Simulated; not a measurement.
A crystal relaxed with r2SCAN+rVV10 in a plane-wave code has space group Immm (No. 71) and a = 2.990 Å, b = 4.545 Å, c = 9.824 Å.

| atom | site | x | y | z |
| --- | --- | --- | --- | --- |
| Ag | 4i | 0.5000 | 0.5000 | 0.8577 |
| Pd | 2a | 0.0000 | 0.0000 | 0.0000 |
| Xx | 4j | 0.5000 | 0.0000 | 0.8587 |

With r2SCAN the valence top lies at W and the conduction bottom at Γ, 0.30 eV higher; the smallest vertical gap, at Γ, is 1.16 eV. HSE06 gives an indirect gap of 1.16 eV, from W to Γ; the least direct gap is 2.28 eV at Γ. Meshes: r2SCAN 10×10×10, HSE06 6×6×6.

Problem. Which element is Xx?
A. S
B. O
C. Se
D. Te

Solution. B. Xx is O: Ag2PdO2 (started from an entry of an open crystallographic database). Around Ag lie 4 O at 2.27–2.60 Å; around Pd lie 4 O at 2.04 Å; around O lie 2 Pd at 2.04 Å and 4 Ag at 2.27–2.60 Å.

The values are computed, spin-unpolarised, and not measurements.

Spin-orbit coupling is left out.

Time and hardware: 7 timed runs behind this (inputs of 5 atoms) took 9.4 s to 2.1 min of wall time each (median 37 s), on 2 threads of AMD EPYC 7R13 (Zen 3), plus one NVIDIA H100 GPU for 2 of the runs. The hosts were shared with other jobs. The program was a development build.
